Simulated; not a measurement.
LaPd$_{3}$, one cell by several methods

```xyz
4
Lattice="4.2703 0.0000 0.0000 0.0000 4.2703 0.0000 0.0000 0.0000 4.2280" Properties=species:S:1:pos:R:3 pbc="T T T"
La    0.0000    0.0000    0.0000
Pd    0.0000    2.1351    2.1140
Pd    2.1351    0.0000    2.1140
Pd    2.1351    2.1351    0.0000
```

Atoms are numbered in the order listed.

The geometry is COD entry 1523422, unchecked; take it as a test cell. The listed cell was then made from it by scaling, straining or moving an atom.

Spin polarisation is left out, and whether a magnetic state lies lower isn't shown here.

Spin–orbit coupling is left out, though it moves levels of the heavy atoms by tenths of an eV or more.

Methods: DFT, PBEsol, PAW with the program's default frozen-core files, scalar-relativistic; DFT, PBEsol, all-electron PAW with datasets made for the crystal, scalar-relativistic; DFT, PBEsol, all-electron LAPW, scalar-relativistic.

For PAW: a Γ-centred 9×9×9 k mesh, Fermi–Dirac smearing of 0.03 eV, cutoff 420 eV, no spin polarisation; the PAW files were made with PBE, and the program remakes their frozen cores for this functional. The crystal-made all-electron datasets (AE datasets) take a cutoff of 260 eV at this cell. LAPW targets a basis error of 1 meV/atom. The runs share mesh, smearing and spin set-up. Plane-wave (PAW) pressures include the program's estimate of the Pulay term.

Stress and pressure are positive in compression.

The change that made this cell: equal xx and yy strain of +1 %.

Spin–orbit coupling is left out, which moves gradients at and beside heavy atoms by some per cent and at worst by a factor of two.

In a metal, gradients converge slowly with the k mesh: the values move by tens of per cent from one mesh to another, at times in sign, so only the comparison on one mesh counts.

```
                                               quantity    PAW  AE datasets   LAPW
                                         pressure (GPa)  -8.08        -8.10  -8.10
                                        stress xx (GPa)  -8.24        -8.26  -8.26
                                        stress zz (GPa)  -7.77        -7.79  -7.79
largest principal field gradient Vzz at La1 (10²¹ V/m²)   0.68         0.69      –
largest principal field gradient Vzz at Pd2 (10²¹ V/m²)      ?            ?      –
largest principal field gradient Vzz at Pd4 (10²¹ V/m²)  -9.70        -9.53      –
```

(1) Give the missing entry: row "largest principal field gradient Vzz at Pd2 (10²¹ V/m²)", column "PAW".

(2) What belongs in the row "largest principal field gradient Vzz at Pd2 (10²¹ V/m²)", column "AE datasets"?

Results:

(1) -10.37.

(2) -10.20.

Run times: 3 timed runs behind this (inputs of 4 atoms) took 17 s to 1.8 min of wall time each, on one thread of Arm Neoverse V2. Launch command: `dft run input.yaml --threads 1 --pin off --max-ram 4096MiB --backend cpu --events-out ev --progress --plain --runs-dir out`. The hosts were shared with other jobs. The program was a development build.
